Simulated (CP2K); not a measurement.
V:

```
CELL_PARAMETERS angstrom
2.62293 0.00000 0.00000
-0.87431 2.47292 0.00000
-0.87431 -1.23646 2.14161
ATOMIC_POSITIONS crystal
V 0.00000 0.00000 0.00000
```

* Program: CP2K 2026.2
* Task: single point
* Functional: PBEsol
* Potentials or basis: POTENTIAL_UZH V GTH-PBE-q13; TZVP-MOLOPT-PBE-GTH basis
* Density cutoff: 6123 eV
* k mesh: 12 × 12 × 12
* Occupations: fermi-dirac, width 0.05 eV
* Spin: collinear spin, ferromagnetic start
* Starting moments: [2.0] μB

On this cell: pressure -11.1 GPa; net moment 0.00 μB per cell.

The same run follows on a disturbed copy (cell strained at random at fixed volume):

```xyz
1
Lattice="2.6647 0.0000 0.0000 -0.7982 2.4690 0.0000 -0.9295 -1.2082 2.1114" Properties=species:S:1:pos:R:3 pbc="T T T"
V     0.0248    0.0127   -0.0025
```

Task: What changes?

Result: The energy moves by +3.4 meV/atom; pressure -11.1 GPa; net moment 0.00 μB per cell.

Stress tensor (GPa, compression positive):
```
-11.64  -1.57   0.12
 -1.57 -11.59  -0.07
  0.12  -0.07 -10.05
```

Caveats: the potentials were made for another functional, which shifts forces and pressure; the basis of atomic orbitals isn't converged, which shifts pressures, moduli and gaps.

Of two timed runs behind this (PBEsol single point), the shorter took 4.3 min of wall time and the longer 9.2 min, on one thread of Arm Neoverse V2. Launch command: `OMP_NUM_THREADS=1 cp2k.psmp -i v_scf.inp -o v_scf.out`. The hosts were shared with other jobs.
